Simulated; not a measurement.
## NbSb₂: computed properties

These are results of DFT PBEsol, scalar-relativistic, plane waves, PAW, not measurements.

Settings: cutoff 420 eV, Γ-centred mesh 10×10×6 on the computed 6-atom cell, Gaussian smearing of 0.10 eV; no spin polarisation.

The structure is relaxed at this level of theory with its symmetry kept.

Space group C2/m (No. 12). a = 10.229 Å, b = 3.615 Å, c = 8.310 Å, α = 90.00°, β = 120.03°, γ = 90.00°
```tsv
atom	site	symmetry	x	y	z
Nb	4i	m	0.6514	0.5000	0.1897
Sb	4i	m	0.9050	0.5000	0.1131
Sb	4i	m	0.8515	0.0000	0.4645
```

(1) Formation energy from the elements' standard states (uncorrected)?

(2) Density of states at the Fermi level?

(3) Löwdin character within 0.5 eV of the Fermi level?

(4) Bader charges (e)?

Spin-orbit coupling is left out, which matters for the bands of heavy elements.

## Answers

(1) -0.327 eV/atom.

(2) 0.76 states/eV per cell.

(3) Nb 4d 70 %, Sb 5p 24 %.

(4) Nb (2 in the cell) 0.78, Sb (2 in the cell) -0.50, Sb (2 in the cell) -0.27.

Cost: 1 run of about 6.8 core-minutes, on Arm Neoverse V1 (shared hosts).